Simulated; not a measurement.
Crystal: ZrN.

```xyz
2
Lattice="0.0000 2.3000 2.3000 2.3000 0.0000 2.3000 2.3000 2.3000 0.0000" Properties=species:S:1:pos:R:3 pbc="T T T"
Zr    2.3000    2.3000    2.3000
N     0.0000    0.0000    0.0000
```

* Program: an electronic-structure code
* Task: relaxation of cell and atoms
* Functional: LDA
* Dispersion: D3(BJ)-ATM
* Potentials or basis: JTH PAW
* Cutoff: 1320 eV (not typed: the program's choice for these potentials)
* k mesh: 10 × 10 × 10
* Occupations: methfessel-paxton, width 0.1 eV
* Spin: no spin polarisation
* Hubbard terms: Zr d U = 3.5 eV

At the start: volume 12.17 Å³/atom.

**Question.** How do energy, volume and symmetry change on relaxing?

**Answer.** It ends after 5 steps and the volume is 11.36 Å³/atom (-6.6 %); space group Fm-3m (No. 225, to 0.05 Å).

The path:
| step | energy change (eV) | largest force (eV/Å) | volume (Å³) |
| --- | --- | --- | --- |
| 1 | 0.0000 | 0.0000 | 24.33 |
| 2 | -0.0412 | 0.0000 | 21.62 |
| 3 | -0.0936 | 0.0000 | 22.85 |
| 4 | -0.0943 | 0.0000 | 22.72 |
| 5 | -0.0938 | 0.0000 | 22.72 |

Final structure:
```yaml
crystal:
  lattice:
    - [0.00000, 2.24811, 2.24811]
    - [2.24811, 0.00000, 2.24811]
    - [2.24811, 2.24811, 0.00000]
  atoms:
    - { symbol: Zr, position: [0.50000, 0.50000, 0.50000] }
    - { symbol: N, position: [0.00000, 0.00000, 0.00000] }
```

Caveat: the plane-wave basis is chosen anew once the cell has moved, so the energies of steps on either side of that aren't comparable; U without spin polarisation on a metal has little footing; pairwise dispersion overbinds metals, which lowers pressure and volume; the dispersion damping was fitted for another functional or another form of the correction.

The run behind this (2 atoms in its input) took 20 s on one thread of Arm Neoverse V2, with a peak memory of 0.44 GiB. The command was `dft run input.yaml --threads 1 --pin off --max-ram 2560MiB --backend cpu --events-out ev --progress --plain --runs-dir out`. The host was shared, and the program was a development build.
